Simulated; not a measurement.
## Symmetry broken, then relaxed in MgSe

All numbers below come from an electronic-structure code, DFT LDA, scalar-relativistic, plane waves, PAW. Cutoff 420 eV, Γ-centred 4×4×4 k-points, Gaussian smearing of 0.05 eV. No spin polarisation. Energies are free energies at this smearing, counted from the undisturbed cell; pressure is positive in compression.

Reference structure (relaxed at this level; this zinc-blende form isn't the usual structure):

```
Mg Se
1.0
     5.87132    0.00000    0.00000
     0.00000   -5.87132    0.00000
     0.00000    0.00000   -5.87132
Mg Se
4 4
Direct
  0.00000 0.00000 0.00000
  0.50000 0.50000 0.00000
  0.50000 0.00000 0.50000
  0.00000 0.50000 0.50000
  0.25000 0.25000 0.25000
  0.75000 0.75000 0.25000
  0.75000 0.25000 0.75000
  0.25000 0.75000 0.75000
```

The atoms are displaced (Å, in the unstrained cell):

```tsv
atom	ux	uy	uz
Mg1	-0.049	0.014	0.141
Mg2	-0.049	0.014	0.141
Mg3	-0.049	0.014	0.141
Mg4	-0.049	0.014	0.141
Se5	-0.049	0.014	0.141
Se6	0.344	-0.095	-0.987
Se7	-0.049	0.014	0.141
Se8	-0.049	0.014	0.141
```

Cell and atoms are then relaxed.

**Question.** Does the relaxation return to the undisturbed structure?

**Answer.** Yes (up to a choice of domain or origin): same space group and volume, and an energy 0.0 meV/atom from it. The disturbance itself cost 473.5 meV/atom. The final space group reads F-43m (tolerance 0.05 Å) and the volume changes by 0.01 %.

Final structure:

```
Mg Se
1.0
     5.87258   -0.00011   -0.00009
     0.00011   -5.87279   -0.00005
     0.00009   -0.00005   -5.86947
Mg Se
4 4
Cartesian
  5.8724 -5.8726 -0.0002
  2.9367 -2.9370 -0.0001
  2.9360 -0.0004 -2.9348
  0.0004 -2.9359 -2.9348
  1.4683 -1.4682 -1.4667
  4.4046 -4.4047 -1.4681
  4.4044 -1.4683 -4.4022
  1.4682 -4.4046 -4.4021
```

The relaxation, step by step (energy from the first step; small jumps at an unchanged geometry come where the plane waves are selected anew for the new cell):

```
step  ΔE (meV/atom) largest force component (eV/Å) pressure (GPa)
   1            0.0                           7.490            5.47
   2         -250.8                           2.953            1.49
   3         -342.0                           2.425            0.37
   4         -407.6                           1.618           -0.19
   5         -450.1                           0.752           -0.22
   6         -470.0                           0.237           -0.13
   7         -473.5                           0.014            0.00
   8         -473.5                           0.001            0.00
   9         -473.5                           0.001            0.00
```

Frames along the relaxation (Å, eV/Å):

```xyz
8
Lattice="5.871 0.000 0.000 0.000 -5.871 0.000 0.000 0.000 -5.871" Properties=species:S:1:pos:R:3:forces:R:3 pbc="T T T" step=1
Mg   -0.049   -5.858   -5.730   -0.114    0.213   -0.331
Mg    2.887   -2.922   -5.730    0.120   -0.084   -0.042
Mg    2.887   -5.858   -2.795   -0.858   -0.558   -0.304
Mg   -0.049   -2.922   -2.795    5.035    7.490   -1.681
Se    1.419   -1.454   -1.327    0.203   -0.045    0.064
Se    4.748   -4.498   -2.455   -4.970   -6.951    4.199
Se    4.354   -1.454   -4.262   -0.059   -0.128   -0.875
Se    1.419   -4.390   -4.262    0.643    0.062   -1.031
8
Lattice="5.913 0.036 -0.006 -0.036 -5.920 0.001 0.006 0.001 -5.851" Properties=species:S:1:pos:R:3:forces:R:3 pbc="T T T" step=2
Mg   -0.085   -5.894   -5.728   -0.250    0.343   -0.435
Mg    2.905   -2.933   -5.721    0.278   -0.222   -0.240
Mg    2.832   -5.922   -2.802   -0.651   -0.407   -0.424
Mg    0.003   -2.854   -2.815    1.158    1.653   -0.801
Se    1.436   -1.453   -1.315    0.207   -0.042    0.102
Se    4.685   -4.584   -2.288   -0.916   -1.264    2.953
Se    4.377   -1.438   -4.301   -0.023   -0.110   -0.584
Se    1.432   -4.411   -4.302    0.197    0.049   -0.571
8
Lattice="5.922 0.053 -0.007 -0.053 -5.933 0.006 0.007 0.006 -5.823" Properties=species:S:1:pos:R:3:forces:R:3 pbc="T T T" step=3
Mg   -0.119   -5.879   -5.728   -0.199    0.261   -0.393
Mg    2.927   -2.949   -5.719    0.333   -0.269   -0.398
Mg    2.811   -5.928   -2.801   -0.373   -0.290   -0.414
Mg    0.010   -2.842   -2.828    0.559    0.691   -0.616
Se    1.444   -1.457   -1.310    0.167   -0.024    0.036
Se    4.651   -4.579   -2.082   -0.555   -0.366    2.425
Se    4.381   -1.429   -4.320    0.009   -0.018   -0.337
Se    1.432   -4.411   -4.315    0.059    0.015   -0.304
8
Lattice="5.919 0.063 -0.002 -0.063 -5.931 0.012 0.002 0.012 -5.804" Properties=species:S:1:pos:R:3:forces:R:3 pbc="T T T" step=4
Mg   -0.150   -5.850   -5.736   -0.036    0.059   -0.138
Mg    2.949   -2.967   -5.734    0.361   -0.309   -0.460
Mg    2.788   -5.927   -2.809   -0.100   -0.153   -0.300
Mg    0.016   -2.828   -2.849    0.202    0.129   -0.353
Se    1.452   -1.460   -1.305    0.102   -0.004   -0.026
Se    4.598   -4.552   -1.879   -0.552    0.247    1.618
Se    4.375   -1.422   -4.329    0.030    0.041   -0.185
Se    1.426   -4.402   -4.322   -0.007   -0.010   -0.155
8
Lattice="5.907 0.069 0.009 -0.069 -5.919 0.017 -0.009 0.017 -5.789" Properties=species:S:1:pos:R:3:forces:R:3 pbc="T T T" step=5
Mg   -0.169   -5.825   -5.737    0.157   -0.155    0.122
Mg    2.972   -2.988   -5.764    0.244   -0.216   -0.324
Mg    2.772   -5.916   -2.818    0.051   -0.061   -0.175
Mg    0.015   -2.822   -2.862    0.038   -0.102   -0.155
Se    1.459   -1.463   -1.306    0.018    0.030   -0.071
Se    4.506   -4.484   -1.690   -0.509    0.459    0.752
Se    4.359   -1.419   -4.331    0.051    0.080   -0.083
Se    1.419   -4.385   -4.326   -0.050   -0.034   -0.066
8
Lattice="5.900 0.037 0.007 -0.037 -5.912 0.005 -0.007 0.005 -5.809" Properties=species:S:1:pos:R:3:forces:R:3 pbc="T T T" step=6
Mg   -0.081   -5.875   -5.785    0.050   -0.046    0.026
Mg    2.961   -2.981   -5.801    0.079   -0.068   -0.111
Mg    2.858   -5.916   -2.884    0.051   -0.003   -0.062
Mg    0.012   -2.881   -2.888   -0.052   -0.144   -0.037
Se    1.472   -1.468   -1.388    0.000    0.015   -0.017
Se    4.429   -4.445   -1.546   -0.114    0.224    0.237
Se    4.392   -1.452   -4.357    0.019    0.038   -0.022
Se    1.438   -4.408   -4.353   -0.034   -0.015   -0.014
8
Lattice="5.883 -0.001 -0.002 0.001 -5.887 -0.001 0.002 -0.001 -5.845" Properties=species:S:1:pos:R:3:forces:R:3 pbc="T T T" step=7
Mg   -0.001   -5.884   -5.846    0.013   -0.014    0.007
Mg    2.949   -2.951   -5.848   -0.010    0.014    0.004
Mg    2.941   -5.890   -2.924   -0.002   -0.005    0.002
Mg    0.005   -2.939   -2.924    0.000   -0.001    0.003
Se    1.472   -1.472   -1.455    0.002    0.001   -0.005
Se    4.415   -4.417   -1.469   -0.003    0.006    0.000
Se    4.413   -1.473   -4.385    0.001    0.001   -0.006
Se    1.473   -4.415   -4.384    0.000   -0.001   -0.005
8
Lattice="5.873 0.000 0.000 0.000 -5.873 0.000 0.000 0.000 -5.869" Properties=species:S:1:pos:R:3:forces:R:3 pbc="T T T" step=8
Mg    0.000   -5.873   -5.870    0.000    0.000    0.000
Mg    2.937   -2.937   -5.870    0.000    0.001    0.000
Mg    2.936   -5.873   -2.935    0.000    0.000    0.000
Mg    0.000   -2.936   -2.935    0.000   -0.001    0.000
Se    1.468   -1.468   -1.467    0.000    0.000   -0.001
Se    4.405   -4.405   -1.468    0.000    0.000    0.000
Se    4.404   -1.468   -4.402    0.000    0.000    0.000
Se    1.468   -4.405   -4.402    0.000    0.000    0.000
8
Lattice="5.873 0.000 0.000 0.000 -5.873 0.000 0.000 0.000 -5.869" Properties=species:S:1:pos:R:3:forces:R:3 pbc="T T T" step=9
Mg    0.000   -5.873   -5.870    0.000    0.000    0.000
Mg    2.937   -2.937   -5.870    0.000    0.001    0.000
Mg    2.936   -5.873   -2.935    0.000    0.000    0.000
Mg    0.000   -2.936   -2.935    0.000   -0.001    0.000
Se    1.468   -1.468   -1.467    0.000    0.000   -0.001
Se    4.405   -4.405   -1.468    0.000    0.000    0.000
Se    4.404   -1.468   -4.402    0.000    0.000    0.000
Se    1.468   -4.405   -4.402    0.000    0.000    0.000
```

Cost: 3 runs of about 7.9 core-minutes in all, on Arm Neoverse V1 (shared hosts).